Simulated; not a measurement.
**Calculated field gradients at the nuclei for NbN at a changed volume**

The cell is an entry of the Crystallography Open Database (COD), relaxed with PBE at fixed cell and then changed (volume scaled by 0.98, ions relaxed).

```yaml
crystal:
  lattice:
    - [2.94709, 0.00000, 0.00000]
    - [-1.47354, 2.55225, 0.00000]
    - [0.00000, 0.00000, 5.50083]
  atoms:
    - { symbol: Nb, position: [0.33333, 0.66667, 0.25000] }
    - { symbol: Nb, position: [0.66667, 0.33333, 0.75000] }
    - { symbol: N, position: [0.00000, 0.00000, 0.00000] }
    - { symbol: N, position: [0.00000, 0.00000, 0.50000] }
```

Atom numbers follow the list; atoms alike are taken as one site, whose name carries the number of the first.

All values are calculated (DFT, PBE, plane waves and PAW, scalar-relativistic, collinear spin, 420 eV cutoff, Γ-centred 18×18×9 k-points, Fermi–Dirac smearing 0.05 eV), not measured. Start moments as typed (μB): 2 on each Nb, none on the rest.

V_zz is the principal component of the electric field gradient with the largest magnitude, η = (V_xx − V_yy)/V_zz and C_Q = eQV_zz/h. ν_Q = 3|C_Q|/[2I(2I − 1)].

⁹³Nb: I = 9/2, Q = -320.0 mb; ¹⁴N: I = 1, Q = 20.44 mb. Q values from Pyykkö, Mol. Phys. 116, 1328 (2018).

| site | atoms (order as listed) | first shell | C_Q (MHz) | η | ν_Q (MHz) |
| --- | --- | --- | --- | --- | --- |
| Nb | 1, 2 | 6 N at 2.19 Å | -28.9 | 0.00 | 1.20 |
| N | 3, 4 | 6 Nb at 2.19 Å | -0.401 | 0.00 | 0.602 |

An axis of threefold or higher order runs through Nb and N, so V_zz lies along it and η is zero.

With no gap above 0.1 eV, as in a metal, the gradients can converge slowly in k. Without spin–orbit coupling (the program notes it for Nb) the gradients can shift by some per cent, and by up to a factor of two, as the program warns. At this changed cell the PBE pressure is 13 GPa. The start moments die out, and the run ends without spin.

Run time: the run behind this (4 atoms in its input) needed 19 s of wall time on one thread of AMD EPYC 9R14 (Zen 4), with a peak memory of 0.65 GiB. The command was `dft run input.yaml --threads 1 --pin off --max-ram 3072MiB --backend cpu --events-out ev --progress --plain --runs-dir out`. The host was shared, and the program was a development build.
